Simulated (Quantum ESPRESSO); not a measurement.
# HfSeS under changes of volume

One of the cells (24.858 Å³/atom); the others are scaled copies at fixed shape and fractional positions:

```xyz
3
Lattice="3.7020 0.0000 0.0000 -1.8510 3.2061 0.0000 0.0000 0.0000 6.2832" Properties=species:S:1:pos:R:3 pbc="T T T"
Hf    0.0000    0.0000    6.2085
Se    0.0000    2.1374    1.5236
S     1.8510    1.0687    4.8342
```

The cell comes from a database or a generator and needn't be the stable form of this composition.

```yaml
Program: Quantum ESPRESSO 7.5
Functional: PBE
Potentials_or_basis: SSSP 1.3 efficiency PBE
Cutoff: 816 eV
Density_cutoff: 5987 eV
k_mesh: 8 × 8 × 5
Occupations: fermi-dirac, width 0.05 eV
Spin: no spin polarisation
```

```tsv
volume (Å³/atom)	energy over the lowest point (meV/atom)	pressure (GPa)	gap on the mesh (eV)	largest force (eV/Å)
23.367	46.46	8.0	0.70	1.124
23.864	25.30	5.7	0.75	0.830
24.361	10.92	3.6	0.78	0.556
24.858	2.68	1.7	0.82	0.302
25.355	0.00	0.0	0.85	0.085
25.853	?	?	?	?
26.350	9.25	-2.9	0.90	0.424
```

Problem. What does the run at 25.853 Å³/atom give?

Solution. Energy over the lowest point 2.35 meV/atom; pressure -1.5 GPa; gap on the mesh 0.88 eV; largest force 0.229 eV/Å.

Worked out: A Birch-Murnaghan fit of order 3 (a polynomial in V^(-2/3)) to the other rows has its minimum at 25.36 Å³/atom with B0 = V·E''(V) = 82 GPa and B' = 4.1 at fixed shape and positions, which overstates the stiffness. It gives 2.35 meV/atom at 25.853 Å³/atom, against the run's 2.35, and -dE/dV = -1.5 GPa, against -1.5. A parabola through the other rows of the gap, of slope 1.3 eV per unit of ln V there, gives 0.88 eV, against the run's 0.88.

Energies are extrapolated to zero smearing.

Caveats: spin-orbit coupling is left out, which moves the levels of the heavy elements; an odd mesh through Γ misses points on the zone boundary, where band edges often lie; this functional lacks dispersion, which binds the layers, so the pressure and a relaxed spacing across them are unreliable; forces of over 1 eV/Å show positions far from the minimum, so gaps and moduli don't describe the material at rest (some runs).

Time and hardware: 7 timed runs behind this (PBE single point; inputs of 3 atoms) took 78 to 83 s of wall time each (median 82 s), on one thread of Arm Neoverse V1. Launch command: `OMP_NUM_THREADS=1 pw.x -in pw.in > pw.out`. The hosts were shared with other jobs.
